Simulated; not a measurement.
# AgI: energy and pressure over a range of volumes

An exercise on one series of results from a longer session: the logs are not shown, and one member is left open.

Computed with an electronic-structure code (DFT PBE, scalar-relativistic, unless a step's input says otherwise).

### The structure to begin with

The structure is hexagonal, space group P6_3mc (No. 186). Conventional cell: a = 4.580 Å, b = 4.580 Å, c = 7.510 Å, α = 90.00°, β = 90.00°, γ = 120.00°. Around Ag (site symmetry 3m) lie 4 I at 2.81 to 2.82 Å. I (site symmetry 3m) is surrounded by 4 Ag at 2.81 to 2.82 Å.

Structure file:

```
Ag I
1.0
     4.58000    0.00000    0.00000
    -2.29000    3.96640    0.00000
     0.00000    0.00000    7.51000
Ag I
2 2
Direct
  0.33333 0.66667 0.00000
  0.66667 0.33333 0.50000
  0.33333 0.66667 0.37500
  0.66667 0.33333 0.87500
```

Atoms are numbered in the order of the input: Ag1, Ag2, I3, I4.

Set-up of the first run:

Input file input.yaml:

```yaml
crystal:
  lattice:
    - [4.4865059264, 0.0, 0.0]
    - [-2.2432529632, 3.8854281065, 0.0]
    - [0.0, 0.0, 7.3566916764]
  atoms:
    - { symbol: Ag, position: [0.3333333333, 0.6666666667, 0.0] }
    - { symbol: Ag, position: [0.6666666667, 0.3333333333, 0.5] }
    - { symbol: I, position: [0.3333333333, 0.6666666667, 0.375] }
    - { symbol: I, position: [0.6666666667, 0.3333333333, 0.875] }
kpoints:
  mp_grid: { grid: [8, 8, 4] }
  band_path:
    path:
      - [0.0, 0.0, 0.0]
      - [0.5, 0.0, 0.0]
      - [0.3333333333, 0.3333333333, 0.0]
      - [0.0, 0.0, 0.0]
      - [0.0, 0.0, 0.5]
      - [0.5, 0.0, 0.5]
      - [0.3333333333, 0.3333333333, 0.5]
      - [0.0, 0.0, 0.5]
      - [0.5, 0.0, 0.5]
    npoints: 5
scf:
  occupations: { method: fermi_dirac, width: 0.01 }
hamiltonian:
  xc: pbe
  pseudopotentials: { kind: all_electron, lapw: { basis_error: 0.0005 } }
output:
  forces: true
  stress: true
  eigenvalues: true
```

Started as:

```sh
dft run input.yaml --threads 1 --pin off --max-ram 4096MiB --backend cpu --events-out ev --progress --plain --runs-dir out
```

Among the steps run: Volume × 0.94, LAPW; Volume × 0.94, PAW; Volume × 0.94, crystal datasets; Volume × 0.98, LAPW; Volume × 0.98, PAW; Volume × 0.98, crystal datasets; Volume × 1.01, LAPW; Volume × 1.01, PAW; Volume × 1.01, crystal datasets; Volume × 1.04, LAPW; Volume × 1.04, PAW; Volume × 1.04, crystal datasets.

One table of the session follows, with a row left open; its other results are not shown here.

It belongs to the step «Fits». 

```
          method  volume (Å³/atom)  pressure (GPa)  largest force (eV/Å)
            LAPW            32.060            4.65                 0.033
            LAPW            33.425            2.80                 0.024
            LAPW            34.448            1.68                 0.019
            LAPW            35.471            0.74                 0.014
             PAW            32.060            4.63                 0.033
             PAW            33.425               ?                     ?
             PAW            34.448            1.67                 0.019
             PAW            35.471            0.73                 0.014
crystal datasets            32.060            4.65                 0.033
crystal datasets            33.425            2.80                 0.024
crystal datasets            34.448            1.68                 0.019
crystal datasets            35.471            0.74                 0.014
```

Estimate the missing values for PAW, 33.425.

As computed: pressure (GPa): 2.79; largest force (eV/Å): 0.024. In the column «pressure (GPa)» it lies between crystal datasets, 34.448 (1.68) and LAPW, 33.425 (2.80).

Caveats from the session: Warnings in the runs' records: gradients without spin orbit, crystal datasets made.

Timing: 12 timed runs behind this (inputs of 4 atoms) needed 18 s to 3.4 min of wall time each (median 25 s), on one thread of Arm Neoverse V1. The hosts were shared, and the program was a development build.
